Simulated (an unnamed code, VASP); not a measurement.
## Two plane-wave programs on Ag

```
Ag
1.0
     2.73676    0.00000    0.00000
    -1.36838    2.37010    0.00000
     0.00000    0.00000    4.46909
Ag
2
Direct
  0.33333 0.66667 0.25000
  0.66667 0.33333 0.75000
```

Alike in both runs: task relaxation of cell and atoms; functional PBE; k mesh 12 × 12 × 4; occupations gaussian, width 0.1 eV; no spin polarisation.

```csv
,VASP,unnamed code
version,VASP 6.6.1,unnamed code
potentials or method,"VASP PAW PBE potentials, release 64 (Ag)","scalar-relativistic, plane waves, PAW"
plane-wave cutoff (eV),600,420
valence electrons in the cell,22,38
```

```tsv
	VASP	unnamed code	unnamed code less VASP
gap on the k mesh at the Fermi level, each at its own relaxed structure (eV)	none	none	-
relaxed volume (Å³/atom)	17.92	17.96	+0.043
relaxed cell length with the largest relative difference (Å)	2.937	2.942	+0.0049
energy change over the relaxation (meV/atom)	-290	-296	-6.2
```

A gap of «none» marks a metal or a gap that the smearing closes. The two sets of potentials don't hold the same shells in valence.

Caveats: the volume moved by over 15 % (VASP).

Time and hardware:

- unnamed code: 11 s of wall time on 1 thread of an Intel Xeon Platinum 8488C (Sapphire Rapids), started by `dft run input.yaml --threads 1 --pin off --max-ram 2560MiB --backend cpu --events-out ev --progress --plain --runs-dir out`.

Each time is that of a single run on a shared host, so it is rough. The unnamed code's time covers its whole relaxation, of 5 steps. The unnamed code was a development build. These times show the scale of the cost.
